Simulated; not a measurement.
Input and command of a calculation (plane waves; scalar-relativistic PAW potentials unless the input names others):

```yaml
crystal:
  lattice:
    - [3.5597074801, 0.0, 0.0]
    - [0.0, 3.5597074801, 0.0]
    - [0.0, 0.0, 4.8960440273]
  atoms:
    - { symbol: Fe, position: [0.0, 0.0, 0.0] }
    - { symbol: Fe, position: [0.5, 0.5, 0.0] }
    - { symbol: S, position: [0.0, 0.5, 0.2491090112] }
    - { symbol: S, position: [0.5, 0.0, 0.7508909888] }
basis:
  ecutwfc: 420
kpoints:
  mp_grid: { grid: [12, 12, 10] }
hamiltonian:
  xc: pbe
  dispersion: d3bj
scf:
  max_iter: 50
output:
  forces: true
  eigenvalues: true
  stress: true
relax:
  adjacent_minimum: "off"
  f_tol: 0.005
  max_steps: 80
  cell: { stress_tol: 0.05 }
```

```bash
dft run input.yaml --threads 1 --pin off --max-ram 2560MiB --backend cpu --events-out ev --progress --plain --runs-dir out
```

**Question.** What will the program do with this input?

**Answer.** The program refuses it, because of no occupation method (scf.occupations: {"method": "gaussian", "width": 0.1} → not typed). With the sound run's settings it is accepted.

Abridged log:
```
Error: YAML parse error: `scf.occupations.method` is required: fixed only where the cell keeps a band gap throughout the run, explicit beside scf.occupations.values (under evaluate: without them), else a smearing such as fermi_dirac (scf.occupations.width is optional; its entry in the input reference gives the default)
```